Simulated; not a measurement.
# Cu2Se: LAPW beside PAW

Aim: solve Cu2Se at one geometry with full-potential LAPW, PAW on the default files and all-electron PAW on datasets made for the crystal, and see where they agree.

Computed with an electronic-structure code (DFT PBE, scalar-relativistic, unless a step's input says otherwise).

**1. Starting point**

The structure is cubic, space group F-43m (No. 216). Conventional cell: a = 5.840 Å, b = 5.840 Å, c = 5.840 Å, α = 90.00°, β = 90.00°, γ = 90.00°. Around Cu (site symmetry -43m) lie 4 Cu at 2.53 Å and 4 Se at 2.53 Å. Cu (site symmetry -43m) has 4 Cu at 2.53 Å as nearest neighbours. Around Se (site symmetry -43m) lie 4 Cu at 2.53 Å.

Structure file:

```cif
data_structure
_symmetry_space_group_name_H-M 'P 1'
_symmetry_Int_Tables_number 1
_cell_length_a 4.1295
_cell_length_b 4.1295
_cell_length_c 4.1295
_cell_angle_alpha 60.000
_cell_angle_beta 60.000
_cell_angle_gamma 60.000
_cell_volume 49.79
loop_
_atom_site_label
_atom_site_type_symbol
_atom_site_fract_x
_atom_site_fract_y
_atom_site_fract_z
_atom_site_occupancy
Cu1 Cu 0.75000 0.75000 0.75000 1
Cu2 Cu 0.50000 0.50000 0.50000 1
Se1 Se 0.00000 0.00000 0.00000 1
```

Structure: COD 9008064, as refined from experiment and not relaxed.

Atoms are numbered in the order of the input: Cu1, Cu2, Se3.

**2. Full-potential LAPW**

Input file input.yaml:

```yaml
crystal:
  lattice:
    - [0.0, 2.92, 2.92]
    - [2.92, 0.0, 2.92]
    - [2.92, 2.92, 0.0]
  atoms:
    - { symbol: Cu, position: [0.75, 0.75, 0.75] }
    - { symbol: Cu, position: [0.5, 0.5, 0.5] }
    - { symbol: Se, position: [0.0, 0.0, 0.0] }
kpoints:
  mp_grid: { grid: [12, 12, 12] }
  band_path:
    path:
      - [0.0, 0.0, 0.0]
      - [-0.5, -0.5, 0.0]
      - [-0.375, -0.375, 0.25]
      - [-0.375, 0.0, 0.375]
      - [0.0, 0.0, 0.0]
      - [0.0, 0.0, 0.5]
      - [-0.5, -0.25, 0.25]
      - [-0.5, -0.5, 0.0]
    npoints: 8
scf:
  occupations: { method: fermi_dirac, width: 0.05 }
hamiltonian:
  xc: pbe
  pseudopotentials: { kind: all_electron, lapw: { basis_error: 0.0005 } }
output:
  forces: true
  stress: true
  eigenvalues: true
  fatbands: true
  populations: true
  dos: { projected: true, de: 0.2, e_range: [-14, 8] }
```

The log of the run:

```text
Cu: projections on atomic orbitals take those of the free atom 1s2 2s2 2p6 3s2 3p6 3d10 4s1, of charge +0.00 (hamiltonian.pseudopotentials.projection_atoms)
Se: projections on atomic orbitals take those of the free atom 1s2 2s2 2p6 3s2 3p6 3d10 4s2 4p4, of charge +0.00 (hamiltonian.pseudopotentials.projection_atoms)
LAPW: plane waves up to 9.240 Å⁻¹, error target 5.0e-4 eV per atom; small_component_spin mean_spin; Cu in spheres of 1.264 Å, 19 of its electrons in bands, Dirac shells []; Se in spheres of 1.264 Å, 24 of its electrons in bands, Dirac shells []
Engine: dft
Pseudopotentials: kind: all_electron
Pseudopotential: Cu, LAPW, valence charge 19, Koelling and Harmon's equation, gaussian nucleus
Pseudopotential: Se, LAPW, valence charge 24, Koelling and Harmon's equation, gaussian nucleus
Functional definition: PBE
  parameter kappa = 0.804
  parameter beta = 0.06672455060314922
  exchange = pbe_x(kappa = kappa, mu = beta*pi^2/3)
  correlation = pbe_c(beta = beta)
Crystal: 3 atoms, lattice volume = 49.794 Å³
Basis set: ecut = 325.2928794911669 eV, 645 PW (Γ), exchange–correlation at level 2
Bands: 38, of which v1, the nominal top of the filled ones, is band 31 counted from 1 (30 counted from 0)
Symmetry: 24 space group operations
Space group: F-43m (ITA 216), of the structure as read, at distance tolerance 3.7e-5 Å
k-points: 72 of 1728 (time reversal used)
Non-local potential: Cu, projectors of the file, none
Non-local potential: Se, projectors of the file, none
Initial density: superposition of atomic densities (chi_scale 0.1, normalization cell, long waves kept (reshape's long-wave potential 0.00 eV rms))
Initial wavefunctions: plane waves of lowest kinetic energy (no species holds an atomic orbital)
Functional: x = pbe(κ = 0.804, μ = 0.2195149727645171), c = pbe(β = 0.06672455060314922)
iter 1 solved again at ethr=1.51e-3 eV; its pass at ethr=1.00e-1 eV (dr2=9.36e-1 eV) is discarded
SCF iter   1: F=—  HF=-156195.248499 eV  |F-HF|=—  |Δ(HF+E_count)|=         —  Δρ=3.79e-2  dr2=9.37e-1  ethr=1.51e-3  ⟨swp⟩=2.0  Hψ=17742  notcnv=0
preconditioner: auto → Kerker (q_TF=auto, 2.830 Å⁻¹)  [metal: Δε(μ)=0.031 eV  Ē_g=9.256 eV  σ=0.050 eV  W_gap=0.15  n_scr=14 (ndim 8)  ℏωp=27.8 eV  f_vac=0.075  D(μ)=0.80/eV (n_scr^D=0)]
SCF iter   2: F=—  HF=-156197.153949 eV  |F-HF|=—  |Δ(HF+E_count)|=    1.91e0  Δρ=2.45e-2  dr2=4.91e-1  ethr=1.51e-3  ⟨swp⟩=3.0  Hψ=9399  notcnv=0
preconditioner: auto → none  [insulator: Δε(μ)=0.207 eV  Ē_g=11.517 eV  σ=0.050 eV  W_gap=0.77  n_scr=14 (ndim 8)  ℏωp=27.8 eV  f_vac=0.075  D(μ)=0.14/eV (n_scr^D=0)  ε∞_Penn≈6.8]
SCF iter   3: F=—  HF=-156194.495009 eV  |F-HF|=—  |Δ(HF+E_count)|=    2.66e0  Δρ=1.16e-2  dr2=1.21e-1  ethr=7.92e-4  ⟨swp⟩=2.7  Hψ=8389  notcnv=0
SCF iter   4: F=—  HF=-156194.157402 eV  |F-HF|=—  |Δ(HF+E_count)|=   3.38e-1  Δρ=7.84e-3  dr2=3.71e-2  ethr=1.95e-4  ⟨swp⟩=3.0  Hψ=8805  notcnv=0
SCF iter   5: F=—  HF=-156194.133031 eV  |F-HF|=—  |Δ(HF+E_count)|=         —  Δρ=4.19e-3  dr2=1.20e-2  ethr=5.99e-5  ⟨swp⟩=2.0  Hψ=8029  notcnv=0
the basis was enlarged: its passes take 424.5 KiB over the memory plan, 1 of 1 planned eigensolver slots
iter 6 solved again at ethr=7.30e-7 eV; its pass at ethr=1.93e-5 eV (dr2=4.53e-4 eV) is discarded
SCF iter   6: F=—  HF=-156194.118749 eV  |F-HF|=—  |Δ(HF+E_count)|=   1.43e-2  Δρ=1.02e-3  dr2=4.52e-4  ethr=7.30e-7  ⟨swp⟩=2.0  Hψ=13348  notcnv=0
SCF iter   7: F=—  HF=-156194.118493 eV  |F-HF|=—  |Δ(HF+E_count)|=   2.56e-4  Δρ=1.37e-4  dr2=1.30e-5  ethr=7.30e-7  ⟨swp⟩=2.0  Hψ=7789  notcnv=0
SCF iter   8: F=—  HF=-156194.118500 eV  |F-HF|=—  |Δ(HF+E_count)|=   7.00e-6  Δρ=7.03e-5  dr2=4.76e-6  ethr=2.09e-8  ⟨swp⟩=2.7  Hψ=7869  notcnv=0
SCF iter   9: F=—  HF=-156194.118495 eV  |F-HF|=—  |Δ(HF+E_count)|=   4.84e-6  Δρ=1.53e-5  dr2=2.18e-7  ethr=7.68e-9  ⟨swp⟩=2.1  Hψ=7796  notcnv=0
SCF iter  10: F=-156194.118495 eV  HF=-156194.118495 eV  |F-HF|=8.92e-8  |Δ(HF+E_count)|=   1.42e-7  Δρ=5.23e-6  dr2=2.26e-8  ethr=3.52e-10  ⟨swp⟩=2.0  Hψ=7788  notcnv=0
SCF 1 converged in 10 iterations: F = -156194.118495 eV  dr2 = 2.26e-8
NSCF: frozen V_eff on 57 k-points
SCF converged after 10 iterations
Free energy (F): -156194.118495 eV
Harris-Foulkes:  -156194.118495 eV  (|F-HF|=8.92e-8)
Internal energy: -156194.114994 eV  (E = F + TS)
E sigma→0 (E₀):  -156194.116744 eV
Entropy (-TS):   -0.003501 eV (-1.167 meV/atom)
Fermi energy:    12.438010 eV
--- Per-component energies (eV) ---
  E_band       = -2400.921215
  E_kinetic    = 159306.963336
  E_xc         = -6077.627354
  E_electrostatic = -309423.450976  (all electrons and nuclei)
  E_smearing   = -0.003501  (= −TS)
  E_closure    = 0.000000  (closes the sum)
  E_atoms      = -156183.236921  (free atoms, spherical and without spin; not in F)
  Σ components = -156194.118495   (vs F -156194.118495, Δ=0.00e0)
  Basis errors (estimates in eV, not in F): energy 1.5e-4 per atom: plane waves 1.3e-4 (7.4e-5 summed), levels above the bands 3.5e-76, relativity 2.9e-8, radial functions 1.8e-5, core shells 2.9e-11; eigenvalues (radial functions only) 3.2e-7; not estimated: angular momenta, meshes, grids; target (lapw.basis_error) 5.0e-4; muffin-tin radii Cu 1.264 Å, Se 1.264 Å
--- Forces (eV/Å), atoms counted from 1 ---
  atom   1  Cu    -0.00000000     0.00000000    -0.00000000
  atom   2  Cu     0.00000000     0.00000000     0.00000000
  atom   3  Se     0.00000000    -0.00000000     0.00000000
  max |Σ_I F_I| component: 1.85e-17 eV/Å
--- Stress (GPa, compression-positive) ---
       -1.580444       0.000000      -0.000000
        0.000000      -1.580444       0.000000
       -0.000000       0.000000      -1.580444
  P = ⅓ Tr σ = -1.5804 GPa (-15.804 kbar)
--- Band table (eV; the first three rows and the last of 72) ---
  k-point 0: bands = ["-196.2008", "-135.6667", "-135.6667", "-135.6667", "-100.1327", "-99.2695", "-57.5215", "-57.5215", "-57.5215", "-56.6808", "-56.6808", "-56.6808", "-35.8727", "-35.8727", "-35.8727", "-35.8699", "-35.8699", "-1.8867", "8.1805", "8.1805", "8.1805", "9.2455", "9.2455", "10.1008", "10.1008", "10.1008", "10.7254", "10.8037", "10.8037", "12.2153", "12.2153", "12.2153", "17.7784", "17.7784", "17.7784", "20.7526", "20.7526", "20.7526"]
  k-point 1: bands = ["-196.2008", "-135.6667", "-135.6667", "-135.6667", "-100.1327", "-99.2695", "-57.5215", "-57.5215", "-57.5215", "-56.6809", "-56.6808", "-56.6808", "-35.8727", "-35.8727", "-35.8727", "-35.8699", "-35.8699", "-1.8420", "7.9671", "8.1667", "8.1667", "9.2677", "9.2677", "9.9474", "10.0839", "10.0839", "10.8021", "10.8021", "10.8302", "12.2178", "12.2178", "12.4092", "17.4344", "17.7600", "17.7600", "20.4572", "20.4572", "20.5921"]
  k-point 2: bands = ["-196.2008", "-135.6667", "-135.6667", "-135.6667", "-100.1327", "-99.2695", "-57.5215", "-57.5215", "-57.5215", "-56.6809", "-56.6808", "-56.6808", "-35.8727", "-35.8727", "-35.8727", "-35.8699", "-35.8699", "-1.7150", "7.4358", "8.1311", "8.1311", "9.3220", "9.3220", "9.7127", "10.0476", "10.0476", "10.7969", "10.7969", "10.9358", "12.2236", "12.2236", "12.8372", "16.9091", "17.5920", "17.5920", "20.2701", "20.2701", "20.3368"]
  k-point 71: bands = ["-196.2008", "-135.6667", "-135.6667", "-135.6667", "-100.1327", "-99.2695", "-57.5218", "-57.5218", "-57.5212", "-56.6813", "-56.6806", "-56.6806", "-35.8727", "-35.8726", "-35.8725", "-35.8700", "-35.8699", "-0.8827", "6.6805", "7.3283", "7.6921", "8.9466", "9.4301", "9.4385", "9.5762", "9.9906", "10.5745", "10.7130", "10.7494", "10.8677", "10.9123", "15.0247", "16.3551", "17.1873", "18.9103", "21.3787", "22.7517", "24.8917"]
--- Löwdin populations: 3 sites ---
  site symbol       q [e]
     0     Cu     28.5009
     1     Cu     28.5872
     2     Se     34.6393
  spilling = 0.002963 (of n_electrons = 92.000000)
```

It took 74 s on 1 thread, shared host.

In short: pressure -1.58 GPa; no gap.

At the corners of the path (eV, zero at the Fermi level):

| point | band 28 | band 29 | band 30 | band 31 | band 32 | band 33 | band 34 |
| --- | --- | --- | --- | --- | --- | --- | --- |
| Γ | -1.63 | -1.63 | -0.22 | -0.22 | -0.22 | 5.34 | 5.34 |
| X | -1.78 | -1.68 | -1.55 | -1.55 | -0.09 | 3.59 | 7.80 |
| U | -1.68 | -1.62 | -1.56 | -1.33 | 1.08 | 4.32 | 6.47 |
| K | -1.68 | -1.62 | -1.56 | -1.33 | 1.08 | 4.32 | 6.47 |
| Γ | -1.63 | -1.63 | -0.22 | -0.22 | -0.22 | 5.34 | 5.34 |
| L | -1.69 | -1.61 | -0.20 | -0.20 | 0.82 | 3.90 | 3.90 |
| W | -1.73 | -1.69 | -1.57 | -1.53 | 2.59 | 3.92 | 4.75 |
| X | -1.78 | -1.68 | -1.55 | -1.55 | -0.09 | 3.59 | 7.80 |

States per cell in windows of 1 eV (zero at the Fermi level; grid of 0.20 eV, so sharp peaks spill over the borders):

| from | to | total | Cu 3d | Se 4p | Cu 4s |
| --- | --- | --- | --- | --- | --- |
| -10 | -9 | 0.00 | 0.00 | 0.00 | 0.00 |
| -9 | -8 | 0.00 | 0.00 | 0.00 | 0.00 |
| -8 | -7 | 0.00 | 0.00 | 0.00 | 0.00 |
| -7 | -6 | 1.14 | 0.10 | 0.62 | 0.38 |
| -6 | -5 | 0.94 | 0.15 | 0.51 | 0.24 |
| -5 | -4 | 3.89 | 1.66 | 2.03 | 0.14 |
| -4 | -3 | 2.08 | 1.84 | 0.04 | 0.18 |
| -3 | -2 | 7.95 | 7.33 | 0.41 | 0.08 |
| -2 | -1 | 7.89 | 7.32 | 0.33 | 0.12 |
| -1 | 0 | 2.10 | 1.19 | 0.80 | 0.05 |
| 0 | 1 | 0.29 | 0.05 | 0.07 | 0.14 |
| 1 | 2 | 1.15 | 0.09 | 0.26 | 0.55 |
| 2 | 3 | 0.55 | 0.04 | 0.11 | 0.25 |
| 3 | 4 | 1.47 | 0.06 | 0.28 | 0.67 |
| 4 | 5 | 1.37 | 0.03 | 0.16 | 0.29 |

**3. PAW on the default files**

input.yaml, as its differences from that of step 2:

```diff
@@ -26,3 +26,3 @@
   xc: pbe
-  pseudopotentials: { kind: all_electron, lapw: { basis_error: 0.0005 } }
+  pseudopotentials: { kind: paw }
 output:
@@ -31,4 +31,5 @@
   eigenvalues: true
-  fatbands: true
+  efg: { contact_densities: true }
   populations: true
+  bader: true
   dos: { projected: true, de: 0.2, e_range: [-14, 8] }
```

The log of the run:

```text
[... 1 set-up line as earlier in the session ...]
Pseudopotentials: kind: paw
Pseudopotential: Cu, paw, valence charge 19, recommended cutoff 420 eV (normal)
Pseudopotential: Se, paw, valence charge 16, recommended cutoff 420 eV (normal)
[... 5 set-up lines as earlier in the session ...]
Crystal: 3 atoms, lattice volume = 49.794 Å³
Basis set: ecut = 420 eV, 941 PW (Γ), exchange–correlation on 60×60×60 points (8 copies of the dense FFT grid, shifted against one another)
Bands: 33, of which v1, the nominal top of the filled ones, is band 27 counted from 1 (26 counted from 0)
[... 2 set-up lines as earlier in the session ...]
k-points: 72 of 1728 (time reversal used)
Non-local potential: Cu, projectors of the file, l = 0: 3, l = 1: 2, l = 2: 3, l = 3: 1
Non-local potential: Se, projectors of the file, l = 0: 2, l = 1: 2, l = 2: 3, l = 3: 1
PAW form: soft (Blöchl's): semilocal exchange-correlation on the pseudo side does not see the compensation charge
PAW one-centre angular grid: Cu, 590 points (default); XC on 64 Gauss nodes
PAW one-centre angular grid: Se, 590 points (default); XC on 64 Gauss nodes
Initial density: superposition of atomic densities (neutral atoms: chi_scale 0, normalization atom), corrected by the library's trained network
Initial wavefunctions: pseudopotential atomic-orbital guess
[... 1 set-up line as earlier in the session ...]
SCF iter   1: F=—  HF=-18719.298833 eV  |F-HF|=—  |Δ(HF+E_count)|=         —  Δρ=6.37e-3  dr2=1.88e-2  ethr=1.77e-3  ⟨swp⟩=5.4  Hψ=8362  notcnv=0  defer=20
preconditioner: auto → Kerker (q_TF=auto, 2.765 Å⁻¹)  [metal: Δε(μ)=0.039 eV  Ē_g=9.330 eV  σ=0.050 eV  W_gap=0.19  n_scr=14 (ndim 8)  ℏωp=27.8 eV  f_vac=0.070  D(μ)=0.35/eV (n_scr^D=0)]
SCF iter   2: F=—  HF=-18719.297394 eV  |F-HF|=—  |Δ(HF+E_count)|=   1.44e-3  Δρ=4.31e-3  dr2=3.96e-3  ethr=3.48e-5  ⟨swp⟩=2.0  Hψ=4022  notcnv=0  defer=89
SCF iter   3: F=—  HF=-18719.295766 eV  |F-HF|=—  |Δ(HF+E_count)|=   1.63e-3  Δρ=1.61e-3  dr2=2.10e-3  ethr=7.33e-6  ⟨swp⟩=2.0  Hψ=4436  notcnv=0  defer=89
SCF iter   4: F=—  HF=-18719.295379 eV  |F-HF|=—  |Δ(HF+E_count)|=   3.87e-4  Δρ=1.09e-3  dr2=4.68e-4  ethr=3.88e-6  ⟨swp⟩=2.0  Hψ=2948  notcnv=0  defer=89
SCF iter   5: F=—  HF=-18719.295280 eV  |F-HF|=—  |Δ(HF+E_count)|=   9.88e-5  Δρ=5.76e-4  dr2=7.45e-5  ethr=8.66e-7  ⟨swp⟩=2.0  Hψ=3070  notcnv=0  defer=89
SCF iter   6: F=—  HF=-18719.295312 eV  |F-HF|=—  |Δ(HF+E_count)|=   3.16e-5  Δρ=1.02e-4  dr2=7.24e-6  ethr=1.38e-7  ⟨swp⟩=2.0  Hψ=4151  notcnv=0  defer=89
SCF iter   7: F=—  HF=-18719.295308 eV  |F-HF|=—  |Δ(HF+E_count)|=   3.32e-6  Δρ=7.25e-5  dr2=2.51e-6  ethr=1.34e-8  ⟨swp⟩=2.0  Hψ=3658  notcnv=0  defer=89
SCF iter   8: F=—  HF=-18719.295309 eV  |F-HF|=—  |Δ(HF+E_count)|=   2.49e-7  Δρ=3.80e-5  dr2=5.50e-7  ethr=4.64e-9  ⟨swp⟩=1.8  Hψ=2665  notcnv=0  defer=89
SCF iter   9: F=-18719.295309 eV  HF=-18719.295309 eV  |F-HF|=8.43e-9  |Δ(HF+E_count)|=   7.20e-9  Δρ=7.35e-6  dr2=3.58e-8  ethr=1.85e-10  ⟨swp⟩=7.1  Hψ=10853  notcnv=0
SCF 1 converged in 9 iterations: F = -18719.295309 eV  dr2 = 3.58e-8
NSCF: frozen V_eff on 57 k-points
SCF converged after 9 iterations
Free energy (F): -18719.295309 eV
Harris-Foulkes:  -18719.295309 eV  (|F-HF|=8.43e-9)
Internal energy: -18719.291804 eV  (E = F + TS)
E sigma→0 (E₀):  -18719.293556 eV
Entropy (-TS):   -0.003504 eV (-1.168 meV/atom)
Fermi energy:    12.212485 eV
--- Per-component energies (eV) ---
  E_band       = -1206.678162
  E_kinetic    = 717.892103
  E_local      = -11806.361533  (includes V_loc(G=0)·N_el)
  E_nonlocal   = 203.407429
  E_hartree    = 5359.836253
  E_xc         = -280.242331
  E_vxc        = -325.271556  (∫ρ·V_xc dr)
  E_paw        = -5253.991981  (= ΣΔE_a)
  E_vpaw       = -715.998851  (= ΣTr[D̂ρ^β])
  E_aug_tail   = -0.000073  (compensation charges beyond the density's cutoff)
  E_ewald      = -7659.831672
  E_smearing   = -0.003504  (= −TS)
  E_closure    = -0.000000  (closes the sum)
  Σ components = -18719.295309   (vs F -18719.295309, Δ=0.00e0)
--- Forces (eV/Å), atoms counted from 1 ---
  atom   1  Cu    -0.00000000     0.00000000     0.00000000
  atom   2  Cu     0.00000000    -0.00000000     0.00000000
  atom   3  Se    -0.00000000    -0.00000000    -0.00000000
  max |Σ_I F_I| component: 1.02e-16 eV/Å
--- Stress (GPa, compression-positive) ---
       -1.575435      -0.000000       0.000000
       -0.000000      -1.575435       0.000000
       -0.000000       0.000000      -1.575435
  P = ⅓ Tr σ = -1.5754 GPa (-15.754 kbar)
--- PAW observables at the nuclei: V_zz in 10²¹ V/m², potentials from the cell's mean, atoms counted from 1 ---
  atom   1  Cu V_zz =    -0.000000   η = 0.0000   by run symmetry: forbidden
            electrostatic potential = -3757.617136 V   contact ρ = 147554.406037 e/Å³
  atom   2  Cu V_zz =    -0.000000   η = 0.0000   by run symmetry: forbidden
            electrostatic potential = -3758.324710 V   contact ρ = 147545.558349 e/Å³
  atom   3  Se V_zz =    +0.000000   η = 0.0000   by run symmetry: forbidden
            electrostatic potential = -4712.423068 V   contact ρ = 262888.559210 e/Å³
--- Band table (eV; the first three rows and the last of 72) ---
  k-point 0: bands = ["-100.3605", "-99.4961", "-57.7476", "-57.7476", "-57.7476", "-56.9065", "-56.9065", "-56.9065", "-36.0922", "-36.0922", "-36.0922", "-36.0894", "-36.0894", "-2.1133", "7.9542", "7.9542", "7.9542", "9.0189", "9.0189", "9.8740", "9.8740", "9.8740", "10.4994", "10.5769", "10.5769", "11.9901", "11.9901", "11.9901", "17.5519", "17.5519", "17.5519", "20.5223", "20.5223"]
  k-point 1: bands = ["-100.3605", "-99.4961", "-57.7476", "-57.7476", "-57.7476", "-56.9065", "-56.9065", "-56.9065", "-36.0922", "-36.0922", "-36.0922", "-36.0894", "-36.0894", "-2.0685", "7.7410", "7.9405", "7.9405", "9.0411", "9.0411", "9.7206", "9.8571", "9.8571", "10.5753", "10.5753", "10.6039", "11.9925", "11.9925", "12.1838", "17.2081", "17.5334", "17.5334", "20.2289", "20.2289"]
  k-point 2: bands = ["-100.3605", "-99.4961", "-57.7476", "-57.7476", "-57.7476", "-56.9066", "-56.9065", "-56.9065", "-36.0922", "-36.0922", "-36.0922", "-36.0894", "-36.0894", "-1.9413", "7.2099", "7.9049", "7.9049", "9.0952", "9.0952", "9.4857", "9.8208", "9.8208", "10.5700", "10.5700", "10.7091", "11.9982", "11.9982", "12.6115", "16.6830", "17.3652", "17.3652", "20.0436", "20.0436"]
  k-point 71: bands = ["-100.3605", "-99.4961", "-57.7479", "-57.7479", "-57.7473", "-56.9070", "-56.9063", "-56.9063", "-36.0922", "-36.0921", "-36.0920", "-36.0894", "-36.0893", "-1.1072", "6.4539", "7.1022", "7.4658", "8.7196", "9.2026", "9.2110", "9.3494", "9.7637", "10.3476", "10.4864", "10.5226", "10.6409", "10.6854", "14.7993", "16.1279", "16.9613", "18.6858", "21.1469", "22.5213"]
--- Löwdin populations: 3 sites ---
  site symbol       q [e]
     0     Cu     18.5040
     1     Cu     18.5880
     2     Se     16.6328
  spilling = 0.005097 (of n_electrons = 54.000000)
--- Bader charges: 3 sites ---
  site symbol  charge [e]  shift [e]
     0     Cu      0.2257     0.0030
     1     Cu      0.2977     0.0004
     2     Se     -0.5234     0.0034
  estimated error of the sums over rays = 6.7e-4 e
```

Run time: 34 s. Hardware: 1 thread, shared host.

Result: pressure -1.58 GPa; no gap.

| atom | Bader charge (e) | basin volume (Å³) |
| --- | --- | --- |
| Cu1 | +0.23 | 12.48 |
| Cu2 | +0.30 | 14.28 |
| Se3 | -0.52 | 23.04 |

**4. All-electron PAW on datasets made for the crystal**

input.yaml, as its differences from that of step 3:

```diff
@@ -26,3 +26,3 @@
   xc: pbe
-  pseudopotentials: { kind: paw }
+  pseudopotentials: { kind: all_electron, datasets: crystal }
 output:
@@ -32,4 +32 @@
   efg: { contact_densities: true }
-  populations: true
-  bader: true
-  dos: { projected: true, de: 0.2, e_range: [-14, 8] }
```

The log of the run (excerpt; [...] marks lines left out):

```text
[...]
[... 1 set-up line as earlier in the session ...]
Pseudopotential: Cu, paw, valence charge 19, recommended cutoff 300 eV (normal), Koelling and Harmon's equation, gaussian nucleus
Pseudopotential: Se, paw, valence charge 6, recommended cutoff 300 eV (normal), Koelling and Harmon's equation, gaussian nucleus
[... 1 set-up line as earlier in the session ...]
[...]
Crystal: 3 atoms, lattice volume = 49.794 Å³
Basis set: ecut = 300 eV, 609 PW (Γ), exchange–correlation on 48×48×48 points (8 copies of the dense FFT grid, shifted against one another)
Bands: 18, of which v1, the nominal top of the filled ones, is band 14 counted from 1 (13 counted from 0)
[... 2 set-up lines as earlier in the session ...]
k-points: 72 of 1728 (time reversal used)
[...]
       -0.000000      -1.578548       0.000000
       -0.000000       0.000000      -1.578548
  P = ⅓ Tr σ = -1.5785 GPa (-15.785 kbar)
  It holds what live shells' own plane waves past their cutoff add
--- PAW observables at the nuclei: V_zz in 10²¹ V/m², potentials from the cell's mean, atoms counted from 1 ---
  atom   1  Cu V_zz =    -0.000000   η = 0.0000   by run symmetry: forbidden
            electrostatic potential = -3757.496066 V   contact ρ = 147626.120761 e/Å³
  atom   2  Cu V_zz =    +0.000000   η = 0.0000   by run symmetry: forbidden
            electrostatic potential = -3758.231390 V   contact ρ = 147617.258385 e/Å³
  atom   3  Se V_zz =    -0.000000   η = 0.0000   by run symmetry: forbidden
            electrostatic potential = -4712.389707 V   contact ρ = 262959.005457 e/Å³
--- Band table (eV; the first three rows and the last of 72) ---
  k-point 0: bands = ["-1.8867", "8.1807", "8.1807", "8.1807", "9.2457", "9.2457", "10.1007", "10.1007", "10.1007", "10.7254", "10.8037", "10.8037", "12.2155", "12.2155", "12.2155", "17.7784"]
[...]
```

Wall time 27 s (1 thread, shared host).

In short: pressure -1.58 GPa; no gap.

| atom | contact density (e/Å³) |
| --- | --- |
| Cu1 | 147626.1 |
| Cu2 | 147617.3 |
| Se3 | 262959 |

**5. Comparison**

```
          method  pressure (GPa)  SCF cycles, all passes
            LAPW           -1.58                      10
             PAW           -1.58                       9
crystal datasets           -1.58                      13
```

**6. What came out**

| quantity | value |
| --- | --- |
| pressure | LAPW -1.58, PAW -1.58, crystal datasets -1.58 GPa |
| gap (LAPW) | none |
| Bader charges (PAW) | Cu1 +0.23, Cu2 +0.30, Se3 -0.52 e |

In words: The pressure of -1.6 GPa pushes the cell to shrink, with the atoms held in place. There is no gap at this level; the crystal is a metal here. Se 4p carries the largest share, 48 %, of the projected states within 0.3 eV of the Fermi level. The projection holds only the free atom's occupied shells (Cu 4s, Cu 3d, Se 4p in this range). PAW lies less than 0.01 GPa from LAPW in pressure. LAPW took about 2.2 times as long as PAW (74 s against 34 s, on a shared host and with the outputs that each input asks for).
